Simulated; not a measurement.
## GaN: As on a N site

Theory: DFT PBE, scalar-relativistic, plane waves, PAW. (420 eV cutoff, 2×2×2 k-mesh, shifted by half a step, Gaussian smearing of 0.01 eV, collinear spin in charge +1, -1 alone)

Host crystal, relaxed:

```yaml
crystal:
  lattice:
    - [0.00000, 2.27424, 2.27424]
    - [2.27424, 0.00000, 2.27424]
    - [2.27424, 2.27424, 0.00000]
  atoms:
    - { symbol: Ga, position: [0.00000, 0.00000, 0.00000] }
    - { symbol: N, position: [0.75000, 0.75000, 0.75000] }
```

Supercell of 32 atoms, rows in host cell vectors: 1 1 -3; 1 1 1; 1 -3 1. Atoms relax at the host's cell from a start displaced at random by 0.05 Å near the defect, so other minima may exist. The cell is small, so energies carry finite-size errors of tenths of an eV. The host's Kohn–Sham gap is 1.54 eV. Atoms are taken from and returned to the elements' standard states. Charged cells are corrected for image charges with the computed static dielectric tensor (mean 11.0) and aligned with the host's potential at far atoms (alignment terms reach 0.66 eV; the program doubts the alignment in some charges, where it is up to 0.66 eV). No band-filling term is added, and the Fermi level counts from the host's valence band top.

Defect: As on a N site set at (0.750, 0.750, 0.750) of the host cell. Before relaxation its nearest neighbours are 4 Ga at 1.97 Å.

```json
{"charge": "+1", "E_f at the valence band top (eV)": "2.94", "over the neutral state (eV)": "-0.11", "moment (μB)": "0.50", "largest move (Å)": "0.33", "atoms near the site": "2 Ga at 2.29 Å, 2 Ga at 2.30 Å"}
{"charge": "0", "E_f at the valence band top (eV)": "3.05", "over the neutral state (eV)": "0.00", "moment (μB)": "0.00", "largest move (Å)": "0.29", "atoms near the site": "4 Ga at 2.26 Å"}
{"charge": "-1", "E_f at the valence band top (eV)": "6.14", "over the neutral state (eV)": "3.09", "moment (μB)": "0.50", "largest move (Å)": "0.32", "atoms near the site": "4 Ga at 2.29 Å"}
```

Among the charges computed the stable one is +1 at the valence band top, changing to 0 at 0.11 eV. In charge -1 the extra carrier would gain by moving to a band edge of the host, so it isn't bound in the gap. In charge +1, -1 the cell has partly filled bands: a level of the defect may be part filled, the carrier may sit in the host's bands, or levels may cross between the k points, so transitions that involve it are doubtful. Fractional moments come from partly filled bands of the small cell.

Time and hardware: 7 of the runs behind this (inputs of 2 to 32 atoms) needed 4 s to 3.7 min of wall time each (median 28 s), on 1 to 4 threads of Arm Neoverse V2 (where recorded). Of these: PBE single point, 6 s on 4 threads; PBE relaxation (3 runs), 66 s to 3.7 min each on 4 threads. Launch command of the longest: `dft run input.yaml --threads 4 --pin off --max-ram 10240MiB --backend cpu --events-out ev --progress --plain --runs-dir out`. Each time covers all that its run computed. Some machines were shared with other jobs. The program was a development build.
